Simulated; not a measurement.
**ThSiAu: a sweep of one setting**

```yaml
crystal:
  lattice:
    - [4.26000, 0.00000, 0.00000]
    - [-2.13000, 3.68927, 0.00000]
    - [0.00000, 0.00000, 4.16400]
  atoms:
    - { symbol: Th, position: [0.00000, 0.00000, 0.00000] }
    - { symbol: Si, position: [0.33333, 0.66667, 0.50000] }
    - { symbol: Au, position: [0.66667, 0.33333, 0.50000] }
```

Atom numbers follow the list: Th1, Si2, Au3.

The cell is COD entry 1510298, as deposited and not checked against the literature; nothing was relaxed.

No spin–orbit coupling, which matters for the heavy atoms here.

Theory: DFT, PBE, all-electron LAPW, scalar-relativistic.

Sampling and basis: a Γ-centred 11×11×10 k mesh, Fermi–Dirac smearing of 0.05 eV, basis error target 1 meV/atom, no spin polarisation. One setting is then changed at a time.

| basis error target (meV/atom) | free energy less the base's (meV/atom) | P (GPa) | cutoff chosen (eV) |
| --- | --- | --- | --- |
| 1 (base) | 0.0 | 3.50 | 278 |
| 3 | 0.6 | 3.50 | 243 |
| 10 | 2.6 | 3.53 | 206 |
| 30 | 8.0 | 3.60 | 174 |
| 0.1 | -0.3 | 3.49 | 358 |

Timing: 5 timed runs behind this (inputs of 3 atoms) took 35 s to 4.6 min of wall time each (median 77 s), on one thread of Intel Xeon 6975P-C (Granite Rapids), where recorded. Some hosts were shared, and the program was a development build.
